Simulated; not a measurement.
# FePSe3 (R-3): reference runs

How does FePSe3 come out in PBEsol? The cell is run as given.

Everything below comes from runs of the program. Logs are shortened: lines on timing, memory, paths and dates and some standing lists are left out, and cuts for length are marked.

**1. Starting point**

The structure is trigonal, space group R-3 (No. 148). The conventional cell has a = 6.166 Å, b = 6.166 Å, c = 19.038 Å, α = 90.00°, β = 90.00°, γ = 120.00°. Se (site symmetry 1) is surrounded by 1 P at 2.35 Å and 2 Fe at 2.40 to 2.41 Å. Around Fe (site symmetry 3) lie 6 Se at 2.40 to 2.41 Å. P (site symmetry 3) is surrounded by 1 P at 2.17 Å and 3 Se at 2.35 Å.

The cell is a database's computed one.

**2. Single point, PBEsol, collinear spin, ferromagnetic start**

File input.yaml:

```yaml
crystal:
  lattice:
    - [3.08309582, 1.7800262016, 6.346073053]
    - [-3.08309582, 1.7800262016, 6.346073053]
    - [0.0, -3.5600524032, 6.346073053]
  atoms:
    - { symbol: Se, position: [0.56913, 0.2014, 0.954237] }
    - { symbol: Se, position: [0.954237, 0.56913, 0.2014] }
    - { symbol: Se, position: [0.2014, 0.954237, 0.56913] }
    - { symbol: Se, position: [0.43087, 0.7986, 0.045763] }
    - { symbol: Se, position: [0.045763, 0.43087, 0.7986] }
    - { symbol: Se, position: [0.7986, 0.045763, 0.43087] }
    - { symbol: Fe, position: [0.835492, 0.835492, 0.835492], spin: 3.0 }
    - { symbol: Fe, position: [0.164508, 0.164508, 0.164508], spin: 3.0 }
    - { symbol: P, position: [0.557024, 0.557024, 0.557024] }
    - { symbol: P, position: [0.442976, 0.442976, 0.442976] }
kpoints:
  mp_grid: { grid: [5, 5, 5] }
scf:
  occupations: { method: fermi_dirac, width: 0.05 }
hamiltonian:
  xc: pbesol
  pseudopotentials: { kind: all_electron, lapw: { basis_error: 0.001 } }
magnetization:
  spin_polarized: true
output:
  forces: true
  stress: true
  eigenvalues: true
  populations: true
```

Potentials or basis: all-electron LAPW, scalar-relativistic.

Command:

```
dft run input.yaml --threads 8 --pin off --max-ram 28672MiB --backend cpu --events-out ev --progress --plain --runs-dir out
```

The program printed:

```text
Warning: RAYON_NUM_THREADS=8 ignored (pool sized by the plan → 8); use --threads N
Se: projections on atomic orbitals take those of the free atom 1s2 2s2 2p6 3s2 3p6 3d10 4s2 4p4, of charge +0.00 (hamiltonian.pseudopotentials.projection_atoms)
Fe: projections on atomic orbitals take those of the free atom 1s2 2s2 2p6 3s2 3p6 3d6 4s2, of charge +0.00 (hamiltonian.pseudopotentials.projection_atoms)
P: projections on atomic orbitals take those of the free atom 1s2 2s2 2p6 3s2 3p3, of charge +0.00 (hamiltonian.pseudopotentials.projection_atoms)
LAPW: plane waves up to 9.214 Å⁻¹, error target 1.0e-3 eV per atom; small_component_spin mean_spin; P in spheres of 1.086 Å, 13 of its electrons in bands, Dirac shells []; Fe in spheres of 1.214 Å, 16 of its electrons in bands, Dirac shells []; Se in spheres of 1.190 Å, 24 of its electrons in bands, Dirac shells [] (how accurate: hamiltonian.pseudopotentials.lapw.basis_error, Limitations)
Engine: dft, x86_64-unknown-linux-gnu
Pseudopotentials: kind: all_electron
Pseudopotential: Se, LAPW, valence charge 24, lapw/all_electron/scalar/gaussian/Se, Koelling and Harmon's equation, gaussian nucleus
Pseudopotential: Fe, LAPW, valence charge 16, lapw/all_electron/scalar/gaussian/Fe, Koelling and Harmon's equation, gaussian nucleus
Pseudopotential: P, LAPW, valence charge 13, lapw/all_electron/scalar/gaussian/P, Koelling and Harmon's equation, gaussian nucleus
Functional definition: PBEsol
  exchange = pbesol_x
  correlation = pbesol_c
Crystal: 10 atoms, lattice volume = 208.963 Å³
Basis set: ecut = 323.44125351978045 eV, 2743 PW (Γ), FFT grids on a1−a3, a2−a3, a3, exchange–correlation at level 2
Bands: 125, of which v1, the nominal top of the filled ones, is band 101 counted from 1 (100 counted from 0)
Symmetry: 6 space group operations
Space group: R-3 (ITA 148), of the structure as read, at distance tolerance 5.9e-5 Å
Magnetic group: BNS 148.17 (UNI 1247), of the structure as read, at distance tolerance 5.9e-5 Å
k-points: 23 of 125
Non-local potential: Se, projectors of the file, none
Non-local potential: Fe, projectors of the file, none
Non-local potential: P, projectors of the file, none
Initial density: superposition of atomic densities (chi_scale 0.1, normalization cell, long waves kept (reshape's long-wave potential 0.11 eV rms))
[... 42 lines left out ...]
Fermi energy:    9.926362 eV
--- Per-component energies (eV) ---
  E_band       = -12158.735090
  E_kinetic    = 494628.533935
  E_xc         = -18310.258571
  E_electrostatic = -960596.472048  (all electrons and nuclei)
  E_smearing   = -0.048781  (= −TS)
  E_closure    = 0.000000  (closes the sum)
  E_atoms      = -484222.408160  (free atoms, spherical and without spin; not in F)
  Σ components = -484278.245464   (vs F -484278.245464, Δ=0.00e0)
  Basis errors (estimates in eV, not in F): energy 4.0e-4 per atom: plane waves 3.6e-4 (2.1e-4 summed), levels above the bands 5.5e-80, relativity 7.0e-9, radial functions 4.4e-5, core shells 7.9e-9; eigenvalues (radial functions only) 2.3e-6; not estimated: angular momenta, meshes, grids; target (lapw.basis_error) 1.0e-3; muffin-tin radii P 1.086 Å, Fe 1.214 Å, Se 1.190 Å
--- Forces (eV/Å), atoms counted from 1 ---
  atom   1  Se     0.06112288     0.05709941    -0.37357114
  atom   2  Se    -0.08001098     0.02438426    -0.37357114
  atom   3  Se     0.01888810    -0.08148367    -0.37357114
  atom   4  Se    -0.06112288    -0.05709941     0.37357114
  atom   5  Se     0.08001098    -0.02438426     0.37357114
  atom   6  Se    -0.01888810     0.08148367     0.37357114
  atom   7  Fe     0.00000000    -0.00000000    -0.01258384
  atom   8  Fe    -0.00000000     0.00000000     0.01258384
  atom   9  P     -0.00000000     0.00000000     0.06614518
  atom  10  P      0.00000000     0.00000000    -0.06614518
  max |Σ_I F_I| component: 5.55e-17 eV/Å
--- Stress (GPa, compression-positive) ---
       -3.382438      -0.000000      -0.000000
       -0.000000      -3.382438      -0.000000
       -0.000000      -0.000000      -3.216330
  P = ⅓ Tr σ = -3.3271 GPa (-33.271 kbar)
--- Band table (eV; the first three rows and the last of 46) ---
  k-point 0 ↑: bands = ["-198.2909", "-198.2909", "-198.2909", "-198.2909", "-198.2909", "-198.2909", "-159.6028", "-159.6011", "-138.0894", "-138.0894", "-138.0894", "-138.0894", "-138.0894", "-138.0894", "-137.9054", "-137.9054", "-137.9054", "-137.9054", "-137.9054", "-137.9054", "-137.8698", "-137.8698", "-137.8698", "-137.8698", "-137.8698", "-137.8698", "-110.3633", "-110.3633", "-110.3624", "-110.3624", "-110.3475", "-110.3359", "-76.1852", "-76.1850", "-42.4554", "-42.4554", "-42.4138", "-42.4138", "-42.4108", "-42.4108", "-38.4913", "-38.4913", "-38.4910", "-38.4910", "-38.4907", "-38.4902", "-38.4485", "-38.4485", "-38.4482", "-38.4482", "-38.4480", "-38.4472", "-38.4210", "-38.4206", "-38.4206", "-38.4203", "-38.4203", "-38.4197", "-38.2855", "-38.2841", "-38.2841", "-38.2830", "-38.2830", "-38.2829", "-38.2806", "-38.2791", "-38.2791", "-38.2789", "-38.2777", "-38.2777", "-6.1015", "-4.4334", "-3.3888", "-3.3888", "-3.3085", "-3.3085", "-1.9592", "0.8295", "3.3397", "3.3397", "3.4101", "3.9692", "3.9692", "4.1638", "5.5510", "6.4755", "6.7699", "6.7699", "7.2199", "7.2199", "7.5752", "7.5752", "8.7184", "8.7184", "8.8772", "9.2799", "9.2799", "9.4045", "9.4855", "9.4855", "9.5059", "10.4942", "10.6020", "11.1463", "11.1463", "11.8115", "11.8115", "12.1733", "12.1733", "12.6275", "13.6328", "13.6328", "15.4219", "15.4219", "15.4791", "16.0303", "16.1855", "16.1855", "16.7590", "17.5855", "18.0572", "18.0572", "18.2432", "18.2432", "18.6828"]
  k-point 1 ↑: bands = ["-198.2909", "-198.2909", "-198.2909", "-198.2909", "-198.2909", "-198.2909", "-159.6028", "-159.6011", "-138.0894", "-138.0894", "-138.0894", "-138.0894", "-138.0894", "-138.0894", "-137.9054", "-137.9054", "-137.9054", "-137.9054", "-137.9054", "-137.9054", "-137.8698", "-137.8698", "-137.8698", "-137.8698", "-137.8698", "-137.8698", "-110.3633", "-110.3633", "-110.3624", "-110.3624", "-110.3475", "-110.3359", "-76.1852", "-76.1850", "-42.4554", "-42.4554", "-42.4139", "-42.4136", "-42.4110", "-42.4107", "-38.4914", "-38.4913", "-38.4910", "-38.4909", "-38.4907", "-38.4902", "-38.4485", "-38.4484", "-38.4482", "-38.4482", "-38.4480", "-38.4473", "-38.4209", "-38.4206", "-38.4206", "-38.4203", "-38.4202", "-38.4197", "-38.2854", "-38.2841", "-38.2841", "-38.2831", "-38.2831", "-38.2828", "-38.2805", "-38.2793", "-38.2791", "-38.2788", "-38.2778", "-38.2777", "-5.9601", "-4.3461", "-3.7807", "-3.5117", "-3.4382", "-3.3182", "-1.6372", "0.7585", "3.3532", "3.4258", "3.6577", "3.9112", "4.4627", "4.9547", "5.7925", "6.0536", "6.4826", "6.7385", "7.1109", "7.2067", "7.2803", "7.4977", "7.6139", "8.2156", "8.8804", "9.1663", "9.3574", "9.3973", "9.5480", "9.5867", "9.7205", "10.3116", "11.0996", "11.2142", "11.2705", "11.4398", "11.8160", "12.3027", "12.4401", "12.6038", "13.4720", "13.5367", "15.1962", "15.2316", "15.7427", "15.9060", "16.5747", "16.7577", "17.1051", "17.4759", "17.5927", "17.8519", "18.2129", "18.6216", "18.6785"]
  k-point 2 ↑: bands = ["-198.2909", "-198.2909", "-198.2909", "-198.2909", "-198.2909", "-198.2909", "-159.6028", "-159.6011", "-138.0894", "-138.0894", "-138.0894", "-138.0894", "-138.0894", "-138.0894", "-137.9054", "-137.9054", "-137.9054", "-137.9054", "-137.9054", "-137.9054", "-137.8698", "-137.8698", "-137.8698", "-137.8698", "-137.8698", "-137.8698", "-110.3633", "-110.3633", "-110.3624", "-110.3624", "-110.3475", "-110.3359", "-76.1852", "-76.1850", "-42.4554", "-42.4554", "-42.4139", "-42.4131", "-42.4115", "-42.4107", "-38.4915", "-38.4913", "-38.4910", "-38.4908", "-38.4906", "-38.4903", "-38.4485", "-38.4482", "-38.4481", "-38.4481", "-38.4480", "-38.4476", "-38.4209", "-38.4207", "-38.4207", "-38.4203", "-38.4201", "-38.4198", "-38.2849", "-38.2844", "-38.2840", "-38.2833", "-38.2833", "-38.2827", "-38.2802", "-38.2796", "-38.2791", "-38.2785", "-38.2780", "-38.2777", "-5.6178", "-4.4385", "-4.1489", "-3.6284", "-3.5801", "-3.4802", "-1.2616", "0.7006", "3.5269", "3.6083", "4.1766", "4.5211", "5.2840", "5.3710", "5.6298", "5.8927", "6.0895", "6.2008", "6.7963", "6.8486", "6.9432", "7.4069", "7.5408", "7.9385", "8.6361", "8.7042", "9.3413", "9.4509", "9.5569", "9.6871", "9.7636", "10.1572", "10.6783", "11.2211", "11.4005", "11.6389", "11.7430", "11.9642", "12.5627", "12.9018", "13.0757", "13.3253", "15.0363", "15.3115", "15.8973", "16.1885", "16.5840", "16.8710", "17.2223", "17.3586", "18.0001", "18.2967", "18.4671", "18.8193", "18.8447"]
  k-point 22 ↓: bands = ["-198.2909", "-198.2909", "-198.2909", "-198.2909", "-198.2909", "-198.2909", "-159.6028", "-159.6011", "-138.0894", "-138.0894", "-138.0894", "-138.0894", "-138.0894", "-138.0894", "-137.9054", "-137.9054", "-137.9054", "-137.9054", "-137.9054", "-137.9054", "-137.8698", "-137.8698", "-137.8698", "-137.8698", "-137.8698", "-137.8698", "-110.3633", "-110.3633", "-110.3624", "-110.3624", "-110.3475", "-110.3359", "-76.1852", "-76.1849", "-42.4554", "-42.4553", "-42.4138", "-42.4136", "-42.4110", "-42.4107", "-38.4914", "-38.4913", "-38.4910", "-38.4909", "-38.4907", "-38.4902", "-38.4485", "-38.4484", "-38.4482", "-38.4482", "-38.4480", "-38.4473", "-38.4210", "-38.4206", "-38.4206", "-38.4203", "-38.4203", "-38.4197", "-38.2854", "-38.2842", "-38.2841", "-38.2831", "-38.2831", "-38.2827", "-38.2804", "-38.2793", "-38.2792", "-38.2788", "-38.2778", "-38.2777", "-5.8750", "-4.5195", "-3.7925", "-3.5423", "-3.4209", "-3.2999", "-1.5997", "0.8211", "3.4242", "3.5162", "3.9385", "4.1072", "4.5391", "4.9187", "5.8204", "6.1688", "6.2530", "6.6179", "6.9100", "7.1273", "7.3676", "7.4384", "7.4760", "7.5982", "8.2247", "9.2047", "9.3692", "9.4221", "9.5510", "9.5947", "9.9194", "10.2198", "11.0978", "11.1100", "11.2246", "11.2862", "11.7638", "12.4655", "12.5814", "13.1820", "13.4916", "13.5722", "15.0409", "15.7836", "15.9349", "16.8013", "16.8446", "17.0334", "17.2616", "17.4218", "17.6820", "18.1384", "18.3262", "18.7227", "19.0077"]
--- Löwdin populations: 10 sites ---
  site symbol       q [e]    m [muB]
     0     Se     34.1096    -0.0000
     1     Se     34.1096    -0.0000
     2     Se     34.1096    -0.0000
     3     Se     34.1096    -0.0000
     4     Se     34.1096    -0.0000
     5     Se     34.1096    -0.0000
     6     Fe     25.5662     0.0000
     7     Fe     25.5662     0.0000
     8      P     14.6746    -0.0000
     9      P     14.6746    -0.0000
  spilling = 0.003010 (of n_electrons = 286.000000)
```

Wall time 2 min (8 threads of Intel Xeon Platinum 8259CL at 2.50GHz (Skylake/Cascade Lake), shared host); peak memory 2.8 GiB.

What came out:

```
Free energy            : -484278.2455 eV
Pressure               : -3.3 GPa
Largest force          : 0.383 eV/Å
Band gap on the k mesh : none (metal or under the smearing width)
Net moment             : 0.00 μB per cell
Absolute moment        : 0.00 μB per cell
```

Forces in eV/Å, atoms in the order of the input:
```
Se   0.061  0.057 -0.374
Se  -0.080  0.024 -0.374
Se   0.019 -0.081 -0.374
Se  -0.061 -0.057  0.374
Se   0.080 -0.024  0.374
Se  -0.019  0.081  0.374
Fe   0.000  0.000 -0.013
Fe   0.000  0.000  0.013
P    0.000  0.000  0.066
P    0.000  0.000 -0.066
```

Caveat: the starting moments collapsed, and a magnetic state may lie lower; the starting moments weren't kept.
